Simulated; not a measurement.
CdTe (F-43m): gap, valleys and masses

```
Cd Te
1.0
     0.00000    3.24470    3.24470
     3.24470    0.00000    3.24470
     3.24470    3.24470    0.00000
Cd Te
1 1
Direct
  0.00000 0.00000 0.00000
  0.75000 0.75000 0.75000
```

Level of theory, where no other is named: PBEsol, all-electron LAPW, with spin-orbit coupling. k mesh 8×8×8, fixed occupations, basis error target 1 meV/atom. The cell was relaxed by PAW under this functional.

Extrema are searched on a 8×8×8 mesh and refined by Newton steps; masses come from band slopes 0.005 Å⁻¹ away, 1/m* = (1/ħ²) d²E/dk², negative for holes (the finite step makes the lightest masses up to about 3 % heavy). k is in units of the reciprocal vectors.

Where are the band edges, and is the gap direct?

The valence maximum lies at Gamma (0.000, 0.000, 0.000) and the conduction minimum at Gamma (0.000, 0.000, 0.000), so the Kohn-Sham gap of 0.378 eV is direct.

What are the electron masses at the edge?

The principal masses are 0.0409, 0.0409, 0.0409 mₑ. One valley has a density-of-states mass (m₁m₂m₃)^(1/3) = 0.0409; the direction-averaged conductivity mass 3/Σ(1/mᵢ) is 0.0409 mₑ.

Several bands lie at or near the hole edge, or its surface isn't an ellipsoid. What are the masses by direction?

```json
{"direction": "100", "branch from the edge (spin pairs averaged)": "1", "its level at the point (eV from the edge)": "0.000", "m*/mₑ": "-0.45"}
{"direction": "100", "branch from the edge (spin pairs averaged)": "2", "its level at the point (eV from the edge)": "0.000", "m*/mₑ": "-0.0455"}
{"direction": "100", "branch from the edge (spin pairs averaged)": "3", "its level at the point (eV from the edge)": "-0.868", "m*/mₑ": "-0.252"}
{"direction": "110", "branch from the edge (spin pairs averaged)": "1", "its level at the point (eV from the edge)": "0.000", "m*/mₑ": "-0.796"}
{"direction": "110", "branch from the edge (spin pairs averaged)": "2", "its level at the point (eV from the edge)": "0.000", "m*/mₑ": "-0.0436"}
{"direction": "110", "branch from the edge (spin pairs averaged)": "3", "its level at the point (eV from the edge)": "-0.868", "m*/mₑ": "-0.252"}
{"direction": "111", "branch from the edge (spin pairs averaged)": "1", "its level at the point (eV from the edge)": "0.000", "m*/mₑ": "-1.05"}
{"direction": "111", "branch from the edge (spin pairs averaged)": "2", "its level at the point (eV from the edge)": "0.000", "m*/mₑ": "-0.0431"}
{"direction": "111", "branch from the edge (spin pairs averaged)": "3", "its level at the point (eV from the edge)": "-0.868", "m*/mₑ": "-0.252"}
{"direction": "11-2", "branch from the edge (spin pairs averaged)": "1", "its level at the point (eV from the edge)": "0.000", "m*/mₑ": "-0.797"}
{"direction": "11-2", "branch from the edge (spin pairs averaged)": "2", "its level at the point (eV from the edge)": "0.000", "m*/mₑ": "-0.0437"}
{"direction": "11-2", "branch from the edge (spin pairs averaged)": "3", "its level at the point (eV from the edge)": "-0.868", "m*/mₑ": "-0.252"}
```

What gap does PAW give in the same cell?

0.377 eV, -1 meV from the LAPW value.

What does spin-orbit coupling change?

The gap goes from 0.649 to 0.378 eV. The valence levels at the maximum lie at 0.000, 0.000, -0.868 eV (pairs).

Cells strained by ±0.5 % (all lengths, zz alone, equal engineering shears γ in yz, zx, xy; ions relaxed) give deformation potentials. How do the edge levels move, in eV per unit strain against the centre of the top valence set?

```
point               k        side  bands  level (eV)  d/dlnV  d/dε_zz    d/dγ  split/ε_zz  split/γ
Gamma  0.00 0.00 0.00     valence      4       0.000    0.00     0.00   0.00*        2.22     5.45
Gamma  0.00 0.00 0.00  conduction      2       0.378   -2.86    -2.86  -0.01*           –        –
    X  0.50 0.50 0.00     valence      2      -1.984    3.51     6.50  -0.01*           –        –
    X  0.50 0.00 0.50     valence      2      -1.984    3.51     2.02  -0.01*           –        –
    L  0.00 0.50 0.00     valence      2      -0.800    1.50     1.49   -1.55           –        –
    L  0.00 0.50 0.00  conduction      2       1.458   -0.88    -0.87   -3.40           –        –
    L  0.50 0.50 0.50     valence      2      -0.800    1.50     1.49    4.63           –        –
    L  0.50 0.50 0.50  conduction      2       1.458   -0.88    -0.87   10.16           –        –
```

The quartet at Γ splits by 2|b|ε_zz and by 2√3|d|(γ/2), so |b| = 1.11 eV and |d| = 3.15 eV.

Sets with another level within 0.15 eV are left out, since it mixes in under strain; the reference set stays in any case. Entries marked * vanish by symmetry to first order; what they show is the residue of the finite step. These cells use a basis error target of 0.5 meV/atom.

Limits of these numbers: semilocal gaps are low, and what follows the gap (onsets, screening, light masses) shifts with it; the frozen-core PAW files of the compared runs were fitted under PBE, their cores solved anew for this functional.

Run times: 13 timed runs behind this (inputs of 2 atoms) took 15 s to 14 min of wall time each (median 2.4 min), on one thread of Arm Neoverse V1. For example: PBEsol band structure with spin-orbit coupling, 2.3 min. Launch command: `dft run input.yaml --threads 1 --pin off --max-ram 3072MiB --backend cpu --events-out ev --progress --plain --runs-dir out`. The hosts were shared, and the program was a development build.
